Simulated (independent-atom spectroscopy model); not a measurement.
Calculated thin-foil intensities (RBEB ionisation, xraylib yields and rates) for an ideal detector. Only a fixed set of main lines is modelled (Kα, Kβ; from Sc Lℓ, Lη, Lα, Lβ1-4,6,15, Lγ1-3; from Gd Mα and Mβ, which are rough), and Siegbahn partners within 80 eV are merged at their weighted mean. Lines under 0.5 % are left out. Conditions: 200 keV beam, spectrum up to 10 keV.

Q: Which composition gives this spectrum?

```
energy (keV)  relative intensity
       0.525               100.0
       0.615                 6.9
       0.628                 1.8
       0.704                64.6
       0.718                18.4
       0.792                 3.7
       2.422                71.4
       2.525                36.4
       6.400                88.0
       7.058                11.8
       9.419                 2.3
```

In this model the signal per atom, relative to the largest, is 0.311 for the peak at 0.525, 0.616 for the peak at 6.400, 1.00 for the peak at 2.422.

A. FeBiO₃
B. Fe₂Bi₃O₇
C. Fe₂Bi₂O₉
D. Fe₄Bi₂O₉

A: D. Assignments: 0.525 O Kα1,2, 0.615 Fe Lℓ, 0.628 Fe Lη, 0.704 Fe Lα1,2, 0.718 Fe Lβ1, 0.792 Fe Lβ3,4, 2.422 Bi Mα1,2, 2.525 Bi Mβ, 6.400 Fe Kα1,2, 7.058 Fe Kβ1,3, 9.419 Bi Lℓ. Intensity over signal per atom gives O 100.0/0.311 ≈ 320, Fe 88.0/0.616 ≈ 140, Bi 71.4/1.00 ≈ 71, in the ratio 9 : 4 : 2.
